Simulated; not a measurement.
# NaTiS2: response to strain, part 2 of 2

Aim: deform NaTiS2 (equal xx and yy strain of -1 %) and compute stress, forces and field gradients with LAPW, PAW and all-electron datasets made for the crystal.

DFT LDA; a database cell (COD). «Crystal datasets» are all-electron PAW datasets made for this crystal. Earlier steps stand in the parts before.

**5. All-electron PAW on datasets made for the crystal**

input.yaml

```yaml
crystal:
  lattice:
    - [1.7171545444, 0.9913996384, 6.86]
    - [-1.7171545444, 0.9913996384, 6.86]
    - [0.0, -1.9827992769, 6.86]
  atoms:
    - { symbol: Na, position: [0.5, 0.5, 0.5] }
    - { symbol: Ti, position: [0.0, 0.0, 0.0] }
    - { symbol: S, position: [0.274, 0.274, 0.274] }
    - { symbol: S, position: [0.726, 0.726, 0.726] }
kpoints:
  mp_grid: { grid: [11, 11, 11] }
scf:
  occupations: { method: fermi_dirac, width: 0.08 }
hamiltonian:
  xc: lda
  pseudopotentials: { kind: all_electron, datasets: crystal }
output:
  forces: true
  stress: true
  eigenvalues: true
  efg: { contact_densities: true }
```

The run is started by

```sh
$ dft run input.yaml --threads 1 --pin off --max-ram 4096MiB --backend cpu --events-out ev --progress --plain --runs-dir out
```

The program printed:

```text
basis.fft_grid_basis auto: the FFT boxes are laid along the combinations [[1, 0, -1], [0, 1, -1], [0, 0, 1]] of the cell's own vectors, 3.434, 3.434 and 7.141 Å long. The dense box has 20×20×40 points. Along the cell's own vectors, as sized, it would have 40×40×40, 4.00 times as many. Of the 12 symmetry operations that the crystal satisfies within crystal.symmetry.tolerance (time reversal apart; of a slab, those that keep its plane) the dense box along the cell's own vectors carries 12, and the one as laid loses 8 of those. basis.fft_grid_basis: typed keeps the cell's own vectors: state it where this run's energies or levels are differenced outside the engine with another run's, or held beside a run that keeps those vectors.
hamiltonian.pseudopotentials.datasets: crystal makes datasets for this crystal and solves the spheres of its atoms anew in each pass: cutoff 280.0 eV, the density's 1120.0 eV; for an error of 0.50 meV an atom under PBE, 2.0 meV for the cell; an energy difference from a run of another recipe may be off by several times the error for the cell, under r2SCAN by more, where some 0.1 meV an atom stays at smaller errors; Na in spheres of 1.376 Å, 9 of its electrons in bands; S in spheres of 1.064 Å, 6 of its electrons in bands; Ti in spheres of 1.259 Å, 12 of its electrons in bands
Engine: dft
Pseudopotentials: kind: all_electron
Pseudopotential: Na, paw, valence charge 9, recommended cutoff 280 eV (normal), Koelling and Harmon's equation, gaussian nucleus
Pseudopotential: Ti, paw, valence charge 12, recommended cutoff 280 eV (normal), Koelling and Harmon's equation, gaussian nucleus
Pseudopotential: S, paw, valence charge 6, recommended cutoff 280 eV (normal), Koelling and Harmon's equation, gaussian nucleus
Functional definition: SPW92
  exchange = slater_x
  correlation = pw_c
Crystal: 4 atoms, lattice volume = 70.070 Å³
Basis set: ecut = 280 eV, 739 PW (Γ), FFT grids on a1−a3, a2−a3, a3
Bands: 21, of which v1, the nominal top of the filled ones, is band 17 counted from 1 (16 counted from 0)
Symmetry: 12 space group operations
Space group: R-3m (ITA 166), of the structure as read, at distance tolerance 4.1e-5 Å
k-points: 146 of 1331
Non-local potential: Na, projectors of the file, l = 0: 2, l = 1: 2
Non-local potential: Ti, projectors of the file, l = 0: 2, l = 1: 2, l = 2: 2
Non-local potential: S, projectors of the file, l = 0: 1, l = 1: 1, l = 2: 2
PAW form: soft (Blöchl's): semilocal exchange-correlation on the pseudo side does not see the compensation charge
PAW one-centre angular grid: Na, 110 points (default); XC on its mesh's 2019 points in the sphere
PAW one-centre angular grid: Ti, 590 points (default); XC on its mesh's 1923 points in the sphere
PAW one-centre angular grid: S, 110 points (default); XC on its mesh's 1903 points in the sphere
Initial density: superposition of atomic densities (neutral atoms: chi_scale 0, normalization atom)
Initial wavefunctions: pseudopotential atomic-orbital guess
Functional: x = slater, c = lda
iter 1 solved again at ethr=1.06e-2 eV; its pass at ethr=1.00e-1 eV (dr2=3.49e0 eV) is discarded
SCF iter   1: F=—  HF=-49251.094406 eV  |F-HF|=—  |Δ(HF+E_count)|=         —  Δρ=4.69e-2  dr2=3.48e0  ethr=1.06e-2  ⟨swp⟩=2.2  Hψ=15770  notcnv=0
preconditioner: auto → Kerker (q_TF=auto, 2.407 Å⁻¹)  [metal: Δε(μ)=0.005 eV  Ē_g=8.524 eV  σ=0.080 eV  W_gap=0.02  n_scr=16 (ndim 8)  ℏωp=18.3 eV  f_vac=0.001  D(μ)=2.86/eV (n_scr^D=28)]
SCF iter   2: F=—  HF=-49250.505387 eV  |F-HF|=—  |Δ(HF+E_count)|=   5.89e-1  Δρ=2.37e-2  dr2=1.85e0  ethr=1.05e-2  ⟨swp⟩=2.2  Hψ=6163  notcnv=0  defer=1
SCF iter   3: F=—  HF=-49250.201046 eV  |F-HF|=—  |Δ(HF+E_count)|=   3.04e-1  Δρ=1.21e-2  dr2=5.97e-1  ethr=5.59e-3  ⟨swp⟩=3.9  Hψ=6615  notcnv=0  defer=14
SCF iter   4: F=—  HF=-49250.077699 eV  |F-HF|=—  |Δ(HF+E_count)|=   1.23e-1  Δρ=8.39e-3  dr2=2.64e-1  ethr=1.81e-3  ⟨swp⟩=3.3  Hψ=8389  notcnv=0  defer=2
SCF iter   5: F=—  HF=-49250.028816 eV  |F-HF|=—  |Δ(HF+E_count)|=   4.89e-2  Δρ=7.95e-3  dr2=5.87e-2  ethr=8.00e-4  ⟨swp⟩=4.7  Hψ=7817  notcnv=0  defer=3
iter 6 solved again at ethr=1.65e-5 eV; its pass at ethr=1.78e-4 eV (dr2=5.43e-3 eV) is discarded
SCF iter   6: F=—  HF=-49250.021787 eV  |F-HF|=—  |Δ(HF+E_count)|=   7.03e-3  Δρ=1.86e-3  dr2=5.09e-3  ethr=1.65e-5  ⟨swp⟩=2.8  Hψ=13578  notcnv=0  defer=2
SCF iter   7: F=—  HF=-49250.020199 eV  |F-HF|=—  |Δ(HF+E_count)|=   1.59e-3  Δρ=1.56e-3  dr2=2.86e-3  ethr=1.54e-5  ⟨swp⟩=4.0  Hψ=8026  notcnv=0
SCF iter   8: F=—  HF=-49250.019973 eV  |F-HF|=—  |Δ(HF+E_count)|=   2.25e-4  Δρ=9.21e-4  dr2=1.01e-3  ethr=8.66e-6  ⟨swp⟩=2.0  Hψ=5629  notcnv=0  defer=2
SCF iter   9: F=—  HF=-49250.019845 eV  |F-HF|=—  |Δ(HF+E_count)|=   1.28e-4  Δρ=3.30e-4  dr2=1.24e-4  ethr=3.06e-6  ⟨swp⟩=3.1  Hψ=5839  notcnv=0  defer=2
SCF iter  10: F=—  HF=-49250.019828 eV  |F-HF|=—  |Δ(HF+E_count)|=   1.70e-5  Δρ=6.49e-5  dr2=5.96e-6  ethr=3.75e-7  ⟨swp⟩=4.1  Hψ=6554  notcnv=0  defer=2
SCF iter  11: F=—  HF=-49250.019827 eV  |F-HF|=—  |Δ(HF+E_count)|=   6.57e-7  Δρ=1.59e-5  dr2=3.59e-7  ethr=1.81e-8  ⟨swp⟩=3.8  Hψ=6323  notcnv=0  defer=3
SCF iter  12: F=-49250.019827 eV  HF=-49250.019827 eV  |F-HF|=6.33e-10  |Δ(HF+E_count)|=   6.15e-8  Δρ=4.76e-6  dr2=2.23e-8  ethr=1.09e-9  ⟨swp⟩=3.2  Hψ=7055  notcnv=0  defer=4
SCF 1 converged in 12 iterations: F = -49250.019814 eV  dr2 = 2.23e-8
  Residual-converged pass: ⟨swp⟩=4.3  Hψ=9523  notcnv=0  max |occ|·‖R‖ = 6.6e-6 eV (tolerance 6.7e-6 eV)  dr2=2.23e-8  dr2_onsite=5.60e-9  max |Δocc| = 1.4e-8
SCF converged after 12 iterations
Free energy (F): -49250.019814 eV
Harris-Foulkes:  -49250.019814 eV  (|F-HF|=6.33e-10)
Internal energy: -49249.962626 eV  (E = F + TS)
E sigma→0 (E₀):  -49249.991220 eV
Entropy (-TS):   -0.057188 eV (-14.297 meV/atom)
Past the cutoff: the bands carry plane waves up to 1.75 times it, of which those up to 1.5 times it add -0.000349 eV an atom, each by itself; the spheres take 0.000198 eV an atom off the energy for waves past 1.75 times it
By the cutoff:   a pressure is off by up to 0.006 GPa (1.2 times the spheres' own share and the shells' term, over an atom's volume, and 0.004 GPa: a bound that held against runs at twice the plane waves)
Past the cutoffs: a stress includes 0.0004 GPa for waves and charges beyond them, in addition to the slope of what the spheres take
In the spheres:  the bands' charges fall short by 1.2e-6 e at most (sound up to 1e-3)
Fermi energy:    9.546673 eV
--- Per-component energies (eV) ---
  The terms above E_closure are by the made datasets' own strengths, without shells solved beside the bands.
--- Forces (eV/Å), atoms counted from 1 ---
  atom   1  Na    -0.00000000     0.00000000    -0.00000000
  atom   2  Ti     0.00000000    -0.00000000     0.00000000
  atom   3  S     -0.00000000     0.00000000    -3.07164259
  atom   4  S      0.00000000    -0.00000000     3.07164259
  max |Σ_I F_I| component: 2.31e-18 eV/Å
--- Stress (GPa, compression-positive) ---
        7.877342       0.000000       0.000000
        0.000000       7.877342      -0.000000
        0.000000      -0.000000       8.278938
  P = ⅓ Tr σ = 8.0112 GPa (80.112 kbar)
--- PAW observables at the nuclei: V_zz in 10²¹ V/m², potentials from the cell's mean, atoms counted from 1 ---
  atom   1  Na V_zz =    -0.723893   η = 0.0000   by run symmetry: allowed
            electrostatic potential = -976.835009 V   contact ρ = 5839.865541 e/Å³
  atom   2  Ti V_zz =    -1.978330   η = 0.0000   by run symmetry: allowed
            electrostatic potential = -2523.418104 V   contact ρ = 56466.183402 e/Å³
  atom   3  S  V_zz =    +0.561532   η = 0.0000   by run symmetry: allowed
            electrostatic potential = -1631.181439 V   contact ρ = 19619.656151 e/Å³
  atom   4  S  V_zz =    +0.561532   η = 0.0000   by run symmetry: allowed
            electrostatic potential = -1631.181439 V   contact ρ = 19619.656151 e/Å³
--- Band table (eV; the first three rows and the last of 146) ---
  k-point 0: bands = ["-47.4148", "-42.9855", "-24.0555", "-24.0555", "-23.9656", "-15.4737", "-15.4737", "-15.4655", "-5.5744", "-3.7069", "2.9152", "5.0513", "5.0513", "7.0608", "8.2909", "8.2909", "9.4030", "9.4030", "9.5251", "11.9140"]
  k-point 1: bands = ["-47.4136", "-42.9852", "-24.0688", "-24.0584", "-23.9630", "-15.4792", "-15.4750", "-15.4644", "-5.4681", "-3.6963", "3.0383", "4.7667", "5.1036", "7.3173", "7.5579", "7.9176", "9.5298", "9.6913", "9.7758", "12.0951"]
  k-point 2: bands = ["-47.4106", "-42.9842", "-24.1044", "-24.0661", "-23.9559", "-15.4937", "-15.4783", "-15.4615", "-5.1671", "-3.6689", "3.3830", "4.2698", "5.2403", "6.2726", "7.3497", "7.6138", "9.4797", "10.0786", "10.2886", "11.7512"]
  k-point 145: bands = ["-47.4136", "-42.9852", "-24.0688", "-24.0584", "-23.9630", "-15.4792", "-15.4750", "-15.4647", "-5.4213", "-3.7911", "3.5965", "4.6028", "5.1092", "6.2258", "7.5419", "7.8983", "9.5466", "9.7714", "10.7564", "11.9591"]
```

Wall time 49 s (1 thread of Arm Neoverse V2, shared host); peak memory 1 GiB.

Result: pressure 8.01 GPa; no gap; largest force 3.072 eV/Å; Vzz Na1 -0.72 (η = 0.00), Ti2 -1.98 (η = 0.00), S3 0.56 (η = 0.00) (10²¹ V/m²).

**6. Stress and forces compared**

Stress (GPa, compression positive):

```tsv
method	xx	yy	zz	yz	xz	xy
LAPW	7.88	7.88	8.28	0.00	0.00	0.00
PAW	7.84	7.84	8.25	0.00	0.00	0.00
crystal datasets	7.88	7.88	8.28	0.00	0.00	0.00
```

Forces (eV/Å):

```tsv
atom	LAPW x	LAPW y	LAPW z	PAW x	PAW y	PAW z	crystal datasets x	crystal datasets y	crystal datasets z
Na1	0.000	0.000	0.000	0.000	0.000	0.000	0.000	0.000	0.000
Ti2	0.000	0.000	0.000	0.000	0.000	0.000	0.000	0.000	0.000
S3	0.000	0.000	-3.072	0.000	0.000	-3.067	0.000	0.000	-3.072
S4	0.000	0.000	3.072	0.000	0.000	3.067	0.000	0.000	3.072
```

```
          method  pressure (GPa)  largest force (eV/Å)  Vzz Na1 (10²¹ V/m²)  Vzz Ti2 (10²¹ V/m²)  Vzz S3 (10²¹ V/m²)  SCF cycles, all passes
            LAPW            8.01                 3.072                    –                    –                   –                      11
             PAW            7.98                 3.067                -0.71                -1.88                0.56                       7
crystal datasets            8.01                 3.072                -0.72                -1.98                0.56                      12
```

**7. Results**

What follows sums up all 2 parts.

| quantity | value |
| --- | --- |
| pressure | LAPW 8.01, PAW 7.98, crystal datasets 8.01 GPa |
| largest shear or deviatoric stress (LAPW) | 0.27 GPa |

What this shows: The largest part of the stress beyond the pressure is 0.27 GPa in size, in the zz component; the atoms are carried along and not relaxed. No run of the undeformed cell stands beside it, so the pressure holds what the given cell had before the change. PAW: stress within 0.04 GPa of LAPW, forces within 5 meV/Å. Crystal datasets: stress within 0.01 GPa of LAPW, forces within 1 meV/Å.
